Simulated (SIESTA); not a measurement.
Runs of SIESTA 5.4.2 on CaF2 (Fluorite). Symmetry: Fm-3m, No. 225, cubic system. The conventional cell has a = 5.462 Å, b = 5.462 Å, c = 5.462 Å, α = 90.00°, β = 90.00°, γ = 90.00°. Around Ca (site symmetry m-3m) lie 8 F at 2.37 Å. F (site symmetry -43m) is surrounded by 4 Ca at 2.37 Å. 

```csv
task,level,potentials or basis,cell,force tolerance,gap on the mesh (eV),pressure (GPa)
single point,PBE,"PseudoDojo 0.4 standard (PBE files), DZP (energy shift 0.003 Ry; two zetas on semicore shells; d shell added on Ca)",as given,-,7.32,2.3
single point,vdW-DF2,"PseudoDojo 0.4 standard (PBE files), DZP (energy shift 0.003 Ry; two zetas on semicore shells; d shell added on Ca)",as given,-,(a),4.9
single point,PBE,"PseudoDojo 0.4 standard (PBE files), TZDP (energy shift 0.003 Ry; two zetas on semicore shells; d shell added on Ca)",as given,-,(d),2.0
single point,vdW-DF-cx,"PseudoDojo 0.4 standard (PBE files), DZP (energy shift 0.003 Ry; two zetas on semicore shells; d shell added on Ca)",as given,-,7.37,(c)
single point,VV10,"PseudoDojo 0.4 standard (PBE files), DZP (energy shift 0.003 Ry; two zetas on semicore shells; d shell added on Ca)",as given,-,6.96,0.5
single point,PBE,"PseudoDojo 0.4 standard (PBE files), TZP (energy shift 0.003 Ry; two zetas on semicore shells; d shell added on Ca)",as given,-,7.29,2.0
relaxation of cell and atoms,PBE,"PseudoDojo 0.4 standard (PBE files), DZP (energy shift 0.003 Ry; two zetas on semicore shells; d shell added on Ca)",relaxed,0.02 eV/Å,(b),0.0
```

Alike in all rows: no spin polarisation; k mesh 8 × 8 × 8; smearing fermi-dirac 0.05 eV; grid cutoff 800 Ry; energy shift 0.003 Ry.

Estimate the missing entries.

(a) 7.20; (b) 7.14; (c) -0.1; (d) 7.30.

Caveats: the basis of atomic orbitals isn't converged, which shifts pressures, moduli and gaps; the potentials were made for another functional, which shifts forces and pressure (some runs); the non-local part is tabulated coarsely and may be off by about a percent (some runs).

A k mesh can miss the band edges.

Wall times with 3 atoms in the input: PBE single point (3 runs), 40 to 58 s each; VV10 single point, 56 s; vdW-DF-cx single point, 61 s; vdW-DF2 single point, 66 s; PBE cell relaxation, 2.3 min. They ran on one thread of Arm Neoverse V1 or Intel Xeon 6975P-C (Granite Rapids). Each time covers all that its run computed. The hosts were shared, so the times are rough.
